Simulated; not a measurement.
BaO (started from an entry of an open crystallographic database), relaxed with r2SCAN in a PAW code. It is cubic, Fm-3m (No. 225); conventional cell a = 5.544 Å, 21.30 Å³ an atom. Ba has 6 O at 2.77 Å; O has 6 Ba at 2.77 Å.

The axes x, y and z are those of this cell:
```xyz
2
Lattice="0.0000 2.7719 2.7719 2.7719 0.0000 2.7719 2.7719 2.7719 0.0000" Properties=species:S:1:pos:R:3 pbc="T T T"
Ba    0.0000    0.0000    0.0000
O     2.7719    2.7719    2.7719
```

Unstrained: With PBE the gap is 2.050 eV and direct, at X. r2SCAN gives a direct gap of 2.376 eV at X. The HSE06 gap is direct at X: 3.322 eV. Meshes: PBE 8×8×8, r2SCAN 8×8×8, HSE06 6×6×6. Strains are changes of length per length. After each strain the atoms were relaxed again with r2SCAN within the symmetry that the strain leaves, so tilts or polar shifts that break it weren't tested; points keep the names that they have in the unstrained zone. No spin polarisation and no zero-point or thermal motion.

Problem. Apply biaxial +3.89 % in x and y, z held. How far does the gap move, against the unstrained cell?

Solution. PBE: the gap goes from 2.050 to 2.056 eV (+0.006 eV). r2SCAN: the gap goes from 2.376 to 2.376 eV (0.000 eV). HSE06: the gap goes from 3.322 to 3.335 eV (+0.013 eV). The r2SCAN energy rises by 31.0 meV an atom.

Problem. Estimate what isotropic -5.29 % on every length does to the gap.

Solution. PBE: the gap goes from 2.050 to 1.356 eV (-0.694 eV). r2SCAN: the gap goes from 2.376 to 1.677 eV (-0.699 eV). HSE06: the gap goes from 3.322 to 2.605 eV (-0.717 eV). The r2SCAN energy rises by 154.2 meV an atom.

Spin-orbit coupling is left out.

The meshes of the hybrids are coarse, so their gaps aren't converged to the digits shown.

Wall times with 2 atoms in the input: PBE single point (3 runs), 0.68 to 1.2 s each; r2SCAN single point (3 runs), 1.3 to 2.6 s each; HSE06 single point (3 runs), 27 to 44 s each. They ran on 4 threads of Arm Neoverse V1 or Intel Xeon Platinum 8259CL (Skylake/Cascade Lake). Launch command: `dft run input.yaml --threads 4 --pin off --max-ram 5529MiB --backend cpu --events-out ev --progress --plain --runs-dir out`. The times give a sense of scale, and aren't a controlled comparison. The hosts were shared, so the times are rough. The program was a development build.
